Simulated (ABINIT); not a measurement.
Ca3SnO: equation of state with PBE

Crystal: Ca3SnO.

```
Sn Ca O
1.0
     4.83400    0.00000    0.00000
     0.00000    4.83400    0.00000
     0.00000    0.00000    4.83400
Sn Ca O
1 3 1
Direct
  0.00000 0.00000 0.00000
  0.50000 0.50000 0.00000
  0.50000 0.00000 0.50000
  0.00000 0.50000 0.50000
  0.50000 0.50000 0.50000
```

| Property | Result |
| --- | --- |
| Program | ABINIT 10.8.3 (patched build) |
| Task | equation of state |
| Functional | PBE |
| Potentials or basis | JTH PAW PBE v2.0 |
| Cutoff | 626 eV |
| k mesh | 6 × 6 × 6 |
| Occupations | fermi-dirac, width 0.05 eV |
| Spin | no spin polarisation |

```yaml
Equilibrium_volume: 22.72 Å³/atom
Bulk_modulus: 55 GPa
Pressure_derivative_of_the_bulk_modulus: 4.2
```

Energy against volume, from the lowest point:
```csv
volume (Å³/atom),energy (meV/atom)
21.236,18.51
21.688,8.54
22.140,2.51
22.592,0.00
23.044,0.65
23.495,4.19
23.947,10.30
```

It took 8.9 min on 1 thread of Arm Neoverse V2, with other jobs on the host, peak memory 0.24 GiB.

Caveat: pressures at fixed basis lie under the slope of the energies. PBE usually gives volumes a little too large and moduli too small.
